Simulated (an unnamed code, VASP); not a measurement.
# Ta3Sb in two plane-wave programs

Wanted: the spread between two codes on one cell, functional and k mesh. The structure shown comes from an earlier run, which isn't shown and may have moved the atoms alone.

Method: plane waves, with VASP 6.6.1 beside it; PBEsol, in the unnamed code.

## Step 1: Starting point

Symmetry: Pm-3n, No. 223, cubic system. Conventional cell: a = 5.126 Å, b = 5.126 Å, c = 5.126 Å, α = 90.00°, β = 90.00°, γ = 90.00°. Nearest to Ta lie 2 Ta at 2.56 Å and 4 Sb at 2.87 Å. Sb has 12 Ta at 2.87 Å nearest. Farther neighbours are not listed.

## Step 2: unnamed code: elastic constants, PBEsol

The unnamed code runs on its default PAW (the set named soft_2) files.

Elastic constants are differences of stresses under small strains, so they test the stress and the mesh.

Input file input.yaml:

```yaml
crystal:
  lattice:
    - [5.1258290457, 0.0, 0.0]
    - [0.0, 5.1258290457, 0.0]
    - [0.0, 0.0, 5.1258290457]
  atoms:
    - { symbol: Ta, position: [0.25, 0.0, 0.5] }
    - { symbol: Ta, position: [0.5, 0.75, 0.0] }
    - { symbol: Ta, position: [0.75, 0.0, 0.5] }
    - { symbol: Ta, position: [0.5, 0.25, 0.0] }
    - { symbol: Ta, position: [0.0, 0.5, 0.75] }
    - { symbol: Ta, position: [0.0, 0.5, 0.25] }
    - { symbol: Sb, position: [0.0, 0.0, 0.0] }
    - { symbol: Sb, position: [0.5, 0.5, 0.5] }
kpoints:
  mp_grid: { grid: [1, 1, 1] }
hamiltonian:
  xc: pbesol
scf:
  occupations: { method: gaussian, width: 0.1 }
output:
  forces: true
  stress: true
  eigenvalues: true
elastic:
  mode: relaxed_ion
  stencil: two_point
```

Started as:

```sh
$ dft run input.yaml --threads 8 --pin off --max-ram 16384MiB --backend cpu --events-out ev --progress --plain --runs-dir out
```

Numbers of over 12 decimals in the logs are rounded to 6 here.

The program printed:

```text
Engine: dft, aarch64-unknown-linux-gnu
Pseudopotentials: kind: paw
Pseudopotential: Ta, paw, valence charge 13, recommended cutoff 420 eV (normal), Ta.paw
Pseudopotential: Sb, paw, valence charge 15, recommended cutoff 420 eV (normal), Sb.paw
Functional definition: PBEsol
  exchange = pbesol_x
  correlation = pbesol_c
Crystal: 8 atoms, lattice volume = 134.677 Å³
Basis set: ecut = 420 eV, 2601 PW (Γ), exchange–correlation on 72×72×72 points (8 copies of the dense FFT grid, shifted against one another)
Bands: 65, of which v1, the nominal top of the filled ones, is band 54 counted from 1 (53 counted from 0)
Symmetry: 48 space group operations
Space group: Pm-3n (ITA 223), of the structure as read, at distance tolerance 5.1e-5 Å
k-points: 1
Non-local potential: Ta, projectors of the file, l = 0: 3, l = 1: 2, l = 2: 2, l = 3: 1
Non-local potential: Sb, projectors of the file, l = 0: 2, l = 1: 2, l = 2: 2, l = 3: 2
PAW form: soft (Blöchl's): semilocal exchange-correlation on the pseudo side does not see the compensation charge
PAW frozen core: Ta, regenerated for the run's functional, and the local potential with it (the file was generated under x = pbe(κ = 0.804, μ = 0.219515), c = pbe(β = 0.066725))
PAW frozen core: Sb, regenerated for the run's functional, and the local potential with it (the file was generated under x = pbe(κ = 0.804, μ = 0.219515), c = pbe(β = 0.066725))
PAW one-centre angular grid: Ta, 590 points (default); XC on 64 Gauss nodes
PAW one-centre angular grid: Sb, 590 points (default); XC on 64 Gauss nodes
Initial density: superposition of atomic densities (neutral atoms: chi_scale 0, normalization atom), corrected by the library's trained network
Initial wavefunctions: pseudopotential atomic-orbital guess
Functional: x = pbesol(κ = 0.804, μ = 0.123457), c = pbesol(β = 0.046)
SCF iter   1: F=—  HF=-71665.422323 eV  |F-HF|=—  |Δ(HF+E_count)|=         —  Δρ=2.51e-2  dr2=7.51e-1  ethr=1.77e-3  ⟨swp⟩=6.0  Hψ=263  notcnv=0
preconditioner: auto → Resta (q_TF=auto, 2.630 Å⁻¹)  ε∞=8.3  [insulator: Δε(μ)=0.808 eV  Ē_g=7.486 eV  σ=0.100 eV  W_gap=1.00  n_scr=32 (ndim 8)  ℏωp=20.2 eV  f_vac=0.000  D(μ)=0.00/eV (n_scr^D=0)  ε∞_Penn≈8.3]
SCF iter   2: F=—  HF=-71665.247808 eV  |F-HF|=—  |Δ(HF+E_count)|=   1.75e-1  Δρ=1.46e-2  dr2=2.46e-1  ethr=6.95e-4  ⟨swp⟩=2.0  Hψ=81  notcnv=0  defer=3
SCF iter   3: F=—  HF=-71665.167901 eV  |F-HF|=—  |Δ(HF+E_count)|=   7.99e-2  Δρ=1.64e-3  dr2=2.91e-3  ethr=2.28e-4  ⟨swp⟩=2.0  Hψ=85  notcnv=0  defer=3
SCF iter   4: F=—  HF=-71665.167312 eV  |F-HF|=—  |Δ(HF+E_count)|=   5.90e-4  Δρ=4.61e-4  dr2=2.02e-4  ethr=2.69e-6  ⟨swp⟩=2.0  Hψ=77  notcnv=0  defer=3
SCF iter   5: F=—  HF=-71665.167267 eV  |F-HF|=—  |Δ(HF+E_count)|=   4.45e-5  Δρ=4.35e-5  dr2=2.12e-6  ethr=1.87e-7  ⟨swp⟩=2.0  Hψ=77  notcnv=0  defer=3
SCF iter   6: F=—  HF=-71665.167376 eV  |F-HF|=—  |Δ(HF+E_count)|=   1.08e-4  Δρ=9.07e-6  dr2=1.39e-7  ethr=1.96e-9  ⟨swp⟩=2.0  Hψ=108  notcnv=0  defer=3
SCF iter   7: F=—  HF=-71665.167376 eV  |F-HF|=—  |Δ(HF+E_count)|=   5.32e-8  Δρ=1.53e-6  dr2=3.29e-9  ethr=1.29e-10  ⟨swp⟩=2.0  Hψ=79  notcnv=0  defer=3
SCF iter   8: F=—  HF=-71665.167376 eV  |F-HF|=—  |Δ(HF+E_count)|=  4.22e-10  Δρ=3.27e-7  dr2=1.05e-10  ethr=3.04e-12  ⟨swp⟩=2.0  Hψ=108  notcnv=0  defer=3
SCF iter   9: F=—  HF=-71665.167376 eV  |F-HF|=—  |Δ(HF+E_count)|=  2.91e-11  Δρ=5.26e-8  dr2=1.77e-12  ethr=9.72e-14 (applied; sched 1.00e-12)  ⟨swp⟩=2.0  Hψ=88  notcnv=0  defer=5
SCF iter  10: F=-71665.167376 eV  HF=-71665.167376 eV  |F-HF|=2.91e-11  |Δ(HF+E_count)|=    0.00e0  Δρ=6.44e-9  dr2=6.13e-14  ethr=1.00e-12  ⟨swp⟩=12.0  Hψ=272  notcnv=0
SCF 1 converged in 10 iterations: F = -71665.167376 eV  dr2 = 6.13e-14
  greatest PAW one-centre occupation: 1.000 electrons in one spin orbital (limit 2), on the Ta atom at site 3 (counted from 0), in its partial waves of l = 0
Crystal: 8 atoms, lattice volume = 134.407 Å³
Symmetry: 16 space group operations
Initial density: handed on by an earlier stage of this run
Initial wavefunctions: pseudopotential atomic-orbital guess (no wavefunctions were taken with the density)
[...]
preconditioner: auto → Resta (q_TF=auto, 2.631 Å⁻¹)  ε∞=8.2  [insulator: Δε(μ)=0.624 eV  Ē_g=7.556 eV  σ=0.100 eV  W_gap=1.00  n_scr=32 (ndim 8)  ℏωp=20.3 eV  f_vac=0.000  D(μ)=0.00/eV (n_scr^D=0)  ε∞_Penn≈8.2]
[...]
SCF 16 converged in 8 iterations: F = -71665.167181 eV  dr2 = 6.78e-14
[...]
SCF 17 converged in 9 iterations: F = -71665.167173 eV  dr2 = 6.92e-14
relax step   1: F+E_penalty+E_count = -71665.16717343 eV  Δ(F+E_penalty+E_count) = +0.000e0 eV  max|allowed force component| = 1.344e-2 eV/Å  Δτ_max = 0.0000 Å  (9 SCF iters, accepted)
[...]
SCF iter   6: F=—  HF=-71665.167181 eV  |F-HF|=—  |Δ(HF+E_count)|=  1.46e-11  Δρ=4.04e-8  dr2=2.00e-12  ethr=6.37e-14 (applied; sched 1.00e-12)  ⟨swp⟩=2.0  Hψ=78  notcnv=0
SCF iter   7: F=-71665.167181 eV  HF=-71665.167181 eV  |F-HF|=1.46e-11  |Δ(HF+E_count)|=  1.46e-11  Δρ=5.91e-9  dr2=3.75e-14  ethr=1.00e-12  ⟨swp⟩=3.0  Hψ=256  notcnv=0
SCF 18 converged in 7 iterations: F = -71665.167181 eV  dr2 = 3.75e-14
  greatest PAW one-centre occupation: 1.000 electrons in one spin orbital (limit 2), on the Ta atom at site 4 (counted from 0), in its partial waves of l = 0
relax step   2: F+E_penalty+E_count = -71665.16718108 eV  Δ(F+E_penalty+E_count) = -7.645e-6 eV  max|allowed force component| = 1.843e-5 eV/Å  Δτ_max = 0.0003 Å  (7 SCF iters, accepted)
iter 1 solved again at ethr=1.00e-12 eV; its pass at ethr=3.10e-3 eV (dr2=2.95e-11 eV) is discarded
SCF iter   1: F=—  HF=-71665.167050 eV  |F-HF|=—  |Δ(HF+E_count)|=         —  Δρ=3.23e-7  dr2=3.08e-11  ethr=1.00e-12  ⟨swp⟩=2.0  Hψ=222  notcnv=0
SCF iter   2: F=—  HF=-71665.167181 eV  |F-HF|=—  |Δ(HF+E_count)|=   1.31e-4  Δρ=1.46e-7  dr2=5.81e-12  ethr=2.85e-14 (applied; sched 1.00e-12)  ⟨swp⟩=3.0  Hψ=167  notcnv=0
SCF iter   3: F=—  HF=-71665.167181 eV  |F-HF|=—  |Δ(HF+E_count)|=  2.91e-11  Δρ=1.00e-7  dr2=2.85e-12  ethr=5.38e-15 (applied; sched 1.00e-12)  ⟨swp⟩=1.0  Hψ=65  notcnv=0
SCF iter   4: F=—  HF=-71665.167181 eV  |F-HF|=—  |Δ(HF+E_count)|=    0.00e0  Δρ=5.36e-8  dr2=8.55e-13  ethr=2.64e-15 (applied; sched 1.00e-12)  ⟨swp⟩=1.0  Hψ=65  notcnv=0
SCF iter   5: F=—  HF=-71665.167181 eV  |F-HF|=—  |Δ(HF+E_count)|=  1.46e-11  Δρ=3.65e-8  dr2=3.97e-13  ethr=7.92e-16 (applied; sched 1.00e-12)  ⟨swp⟩=1.0  Hψ=65  notcnv=0
SCF iter   6: F=—  HF=-71665.167181 eV  |F-HF|=—  |Δ(HF+E_count)|=  4.37e-11  Δρ=2.13e-8  dr2=1.35e-13  ethr=3.68e-16 (applied; sched 1.00e-12)  ⟨swp⟩=1.0  Hψ=65  notcnv=0
SCF iter   7: F=-71665.167181 eV  HF=-71665.167181 eV  |F-HF|=4.37e-11  |Δ(HF+E_count)|=  5.82e-11  Δρ=1.61e-8  dr2=7.65e-14  ethr=1.00e-12  ⟨swp⟩=3.0  Hψ=141  notcnv=0
SCF 19 converged in 7 iterations: F = -71665.167181 eV  dr2 = 7.65e-14
  greatest PAW one-centre occupation: 1.000 electrons in one spin orbital (limit 2), on the Ta atom at site 1 (counted from 0), in its partial waves of l = 0
SCF converged after 10 iterations
Free energy (F): -71665.167376 eV
Harris-Foulkes:  -71665.167376 eV  (|F-HF|=2.91e-11)
Internal energy: -71665.167370 eV  (E = F + TS)
E sigma→0 (E₀):  -71665.167373 eV
Entropy (-TS):   -0.000005 eV (-0.001 meV/atom)
Fermi energy:    20.475932 eV
--- Per-component energies (eV) ---
  E_band       = -577.337298
  E_kinetic    = 2635.142095
  E_local      = -5244.494820  (includes V_loc(G=0)·N_el)
  E_nonlocal   = 848.684094
  E_hartree    = 2160.714803
  E_xc         = -1589.984011
  E_vxc        = -1433.841156  (∫ρ·V_xc dr)
  E_paw        = -58649.442507  (= ΣΔE_a)
  E_vpaw       = -1704.257917  (= ΣTr[D̂ρ^β])
  E_aug_tail   = 0.000787  (compensation charges beyond the density's cutoff)
  E_ewald      = -11827.733403
  E_core_change = 1.945593  (= ΣΔE_core)
  E_smearing   = -0.000005  (= −TS)
  E_closure    = 0.000000  (closes the sum)
  Σ components = -71665.167376   (vs F -71665.167376, Δ=0.00e0)
--- Forces (eV/Å), atoms counted from 1 ---
  atom   1  Ta     0.00000000    -0.00000000     0.00000000
  atom   2  Ta     0.00000000     0.00000000    -0.00000000
  atom   3  Ta     0.00000000     0.00000000    -0.00000000
  atom   4  Ta    -0.00000000    -0.00000000     0.00000000
  atom   5  Ta    -0.00000000     0.00000000    -0.00000000
  atom   6  Ta    -0.00000000     0.00000000     0.00000000
  atom   7  Sb    -0.00000000     0.00000000     0.00000000
  atom   8  Sb    -0.00000000    -0.00000000     0.00000000
  max |Σ_I F_I| component: 3.13e-27 eV/Å
--- Stress (GPa, compression-positive) ---
       -0.021881       0.000000       0.000000
        0.000000      -0.021881       0.000000
        0.000000       0.000000      -0.021881
  P = ⅓ Tr σ = -0.0219 GPa (-0.219 kbar)
--- Band table (eV) ---
  k-point 0: bands = [... 50 lower, 19.2739, 19.2739, 20.1498, 20.1498, 20.7917, 23.3214, 23.3214, 23.3214, ... 7 higher]
--- Elastic constants: 2 strain directions × 2 members + reference (group order 48) ---
  dense FFT box of the reference and of every strained cell: 36×36×36
  strains applied: 11, 23; error gains: componentwise 1.00 (the most a stress slope's error grows in a printed constant), spectral 1.73 (1 for all six strains in a standard setting)
  C = ∂σ_k/∂η_j (tension-positive GPa; Voigt order 11 22 33 23 13 12):
       311.433    188.324    188.324     -0.000     -0.000     -0.000
       188.324    311.433    188.324     -0.000     -0.000     -0.000
       188.324    188.324    311.433     -0.000     -0.000     -0.000
         0.000     -0.000     -0.000    115.624      0.000      0.000
         0.000      0.000     -0.000      0.000    115.624      0.000
         0.000     -0.000      0.000      0.000      0.000    115.624
  reference stress σ⁰ (GPa):      0.022      0.022      0.022     -0.000     -0.000     -0.000
  C* (energy form; C + prestress term) asymmetry max|C*_kj − C*_jk| = 2.842e-14 GPa — a small one proves nothing (zero by symmetry where the batch's group is 432, −43m or m−3m); a large one is finite-difference/SCF noise where every solve meets its electron count
  moduli (Voigt/Reuss/Hill, GPa): K = 229.36/229.36/229.36   G = 94.00/85.56/89.78   E = 238.25   ν = 0.327
  mechanically stable: yes (min eigenvalue of sym C = 115.62 GPa)
  strain η (Voigt 11):  stress-route row diagonal C_11 = 311.43 GPa, energy-path curvature d²(F+E_count+ΔE)/dδ²/Ω₀ = 311.54 GPa
         δ    σ_11 (GPa)             F (eV)   n_scf  n_hpsi   n_pw
    -2.000e-3      -0.6137      -71665.1670044       8     932   2601   relax 4 steps, max|allowed force component| 4.10e-7 eV/Å
     2.000e-3       0.6320      -71665.1666981       8     934   2601   relax 3 steps, max|allowed force component| 1.41e-6 eV/Å
  strain η (Voigt 23):  stress-route row diagonal C_44 = 115.62 GPa, energy-path curvature d²(F+E_count+ΔE)/dδ²/Ω₀ = 115.47 GPa
         δ    σ_23 (GPa)             F (eV)   n_scf  n_hpsi   n_pw
    -2.000e-3      -0.2312      -71665.1671811       8     915   2601   relax 5 steps, max|allowed force component| 6.87e-7 eV/Å
     2.000e-3       0.2312      -71665.1671811       7     816   2601   relax 2 steps, max|allowed force component| 1.84e-5 eV/Å
```

Wall time 4.9 s (8 threads of Arm Neoverse V2, shared host); peak memory 0.35 GiB.

Reading the cycles: dr2 is the Hartree energy of the density residual (eV), the measure of convergence; HF is the Harris–Foulkes estimate of the energy, which meets the free energy F at convergence.

## Step 3: VASP: elastic constants, PBEsol

The same cell, functional, mesh and smearing now go to VASP, with its own data sets.

Lines of VASP's logs that name or quote its potential files are left out.

Input file INCAR:

```
SYSTEM = Ta3Sb
PREC = Accurate
ENCUT = 500
EDIFF = 1E-08
NELM = 120
ISMEAR = 0
SIGMA = 0.1
LREAL = .FALSE.
ALGO = Normal
GGA = PS
NBANDS = 47
LASPH = .TRUE.
LORBIT = 11
LWAVE = .FALSE.
LCHARG = .FALSE.
ISIF = 3
IBRION = 6
NFREE = 2
POTIM = 0.015
NSW = 1
GGA_COMPAT = .FALSE.
EFERMI = MIDGAP
```

Input file POSCAR:

```
Ta3Sb
1.0
    5.1258290457      0.0000000000      0.0000000000
    0.0000000000      5.1258290457      0.0000000000
    0.0000000000      0.0000000000      5.1258290457
Ta Sb
6 2
Direct
    0.2500000000      0.0000000000      0.5000000000
    0.5000000000      0.7500000000      0.0000000000
    0.7500000000      0.0000000000      0.5000000000
    0.5000000000      0.2500000000      0.0000000000
    0.0000000000      0.5000000000      0.7500000000
    0.0000000000      0.5000000000      0.2500000000
    0.0000000000      0.0000000000      0.0000000000
    0.5000000000      0.5000000000      0.5000000000
```

Input file KPOINTS:

```
Automatic mesh
0
Gamma
1 1 1
0 0 0
```

Potentials, in the order of the species: Ta_pv and Sb (PBE family, release 64).

Started as:

```sh
$ mpirun -np 2 vasp_std
```

The program printed:

```text
[banner, memory and clock lines left out]
running    2 mpi-ranks, on    1 nodes
 distrk:  each k-point on    2 cores,    1 groups
 distr:  one band on    1 cores,    2 groups

 POSCAR found type information on POSCAR TaSb
 POSCAR found :  2 types and       8 ions
|                                                                             |
|               ----> ADVICE to this user running VASP <----                  |
|                                                                             |
|     You enforced a specific xc type in the INCAR file but a different       |
|     [... a line on the potential file left out ...]
|     I HOPE YOU KNOW WHAT YOU ARE DOING!                                     |
|                                                                             |

 LDA part: xc-table for (Slater+PW92), standard interpolation
|                                                                             |
|           W    W    AA    RRRRR   N    N  II  N    N   GGGG   !!!           |
|           W    W   A  A   R    R  NN   N  II  NN   N  G    G  !!!           |
|           W    W  A    A  R    R  N N  N  II  N N  N  G       !!!           |
|           W WW W  AAAAAA  RRRRR   N  N N  II  N  N N  G  GGG   !            |
|           WW  WW  A    A  R   R   N   NN  II  N   NN  G    G                |
|           W    W  A    A  R    R  N    N  II  N    N   GGGG   !!!           |
|                                                                             |
|     The number of bands has been changed from the values supplied in        |
|     The orbitals not found in the WAVECAR file will be initialized with     |
|     random numbers, which is usually adequate. For correlated               |
|     calculations, however, you should redo the groundstate calculation.     |
|     I found NBANDS = 47. Now, NBANDS = 48.                                  |
|                                                                             |

 POSCAR, INCAR and KPOINTS ok, starting setup
 FFT: planning ... GRIDC
 FFT: planning ... GRID_SOFT
 FFT: planning ... GRID
 WAVECAR not read
 entering main loop
       N       E                     dE             d eps       ncg     rms          rms(c)
DAV:   1     0.751611381018E+03    0.75161E+03   -0.38576E+04    96   0.152E+03
DAV:   2    -0.551001440764E+02   -0.80671E+03   -0.78209E+03   104   0.459E+02
DAV:   3    -0.965768564351E+02   -0.41477E+02   -0.41066E+02   120   0.925E+01
DAV:   4    -0.974787892648E+02   -0.90193E+00   -0.89894E+00   112   0.142E+01
DAV:   5    -0.975026083562E+02   -0.23819E-01   -0.23813E-01   128   0.220E+00    0.472E+01
DAV:   6    -0.952550761390E+02    0.22475E+01   -0.19089E+00   112   0.792E+00    0.248E+01
DAV:   7    -0.944092462902E+02    0.84583E+00   -0.21520E+00   112   0.787E+00    0.116E+00
DAV:   8    -0.944004957622E+02    0.87505E-02   -0.81249E-02   112   0.164E+00    0.572E-01
DAV:   9    -0.943999263323E+02    0.56943E-03   -0.31880E-03   112   0.277E-01    0.285E-01
DAV:  10    -0.943999442674E+02   -0.17935E-04   -0.53720E-04   112   0.112E-01    0.450E-02
DAV:  11    -0.943999049239E+02    0.39343E-04   -0.11711E-04   112   0.459E-02    0.279E-02
DAV:  12    -0.943999020659E+02    0.28581E-05   -0.29050E-06   136   0.868E-03    0.521E-03
DAV:  13    -0.943999021421E+02   -0.76247E-07   -0.15316E-07   128   0.161E-03    0.106E-03
DAV:  14    -0.943999020860E+02    0.56117E-07   -0.12540E-08    80   0.525E-04    0.259E-04
DAV:  15    -0.943999020980E+02   -0.11983E-07   -0.16866E-09    72   0.197E-04    0.520E-05
DAV:  16    -0.943999020986E+02   -0.62846E-09   -0.46016E-10    72   0.947E-05
   1 F= -.94399902E+02 E0= -.94399901E+02  d E =-.190638E-05
[... from here on, the cycles between the ionic steps are left out ...]
  11 F= -.94388420E+02 E0= -.94388419E+02  d E =-.185475E-05
  12 F= -.94388420E+02 E0= -.94388419E+02  d E =-.185450E-05
  13 F= -.94388420E+02 E0= -.94388419E+02  d E =-.185462E-05
  14 F= -.94397195E+02 E0= -.94397194E+02  d E =-.247064E-05
  15 F= -.94397195E+02 E0= -.94397194E+02  d E =-.247065E-05
  16 F= -.94396199E+02 E0= -.94396198E+02  d E =-.192430E-05
  17 F= -.94396199E+02 E0= -.94396198E+02  d E =-.192437E-05
  18 F= -.94398132E+02 E0= -.94398131E+02  d E =-.190763E-05
 Finite differences progress:
  Degree of freedom:   9/  9
  Displacement:        1/  2
  Total:              17/ 18
 bond charge predicted
       N       E                     dE             d eps       ncg     rms          rms(c)
DAV:   1    -0.943975330878E+02    0.59863E-03   -0.28598E-01   104   0.163E+00    0.185E-01
DAV:   2    -0.943981454974E+02   -0.61241E-03   -0.70878E-03   120   0.320E-01    0.832E-02
DAV:   3    -0.943981345373E+02    0.10960E-04   -0.13861E-04   128   0.544E-02    0.432E-02
DAV:   4    -0.943981319535E+02    0.25837E-05   -0.14771E-05   112   0.215E-02    0.850E-03
DAV:   5    -0.943981317990E+02    0.15450E-06   -0.35282E-06   120   0.124E-02    0.252E-03
DAV:   6    -0.943981317261E+02    0.72951E-07   -0.54623E-07   128   0.431E-03    0.113E-03
DAV:   7    -0.943981317188E+02    0.73242E-08   -0.53927E-08   120   0.143E-03
  19 F= -.94398132E+02 E0= -.94398131E+02  d E =-.190758E-05
 Finite differences progress:
  Degree of freedom:   9/  9
  Displacement:        2/  2
  Total:              18/ 18
```

(Continued in part 2 of 2.)

[Lines on the potential files, build, host, timing and source positions are cut from VASP's logs without a mark.]

[Logs are printed without paths, hosts, clocks, repeated set-up lines and the standing remarks that a program may print on its own settings, such as how far it seeks lower states.]

[Hosts, paths, dates, database ids (printed as entryN), source tags and the programs' standing remarks are cut or masked in the printed files.]

[VASP runs that did not converge can be left out without a line of their own.]
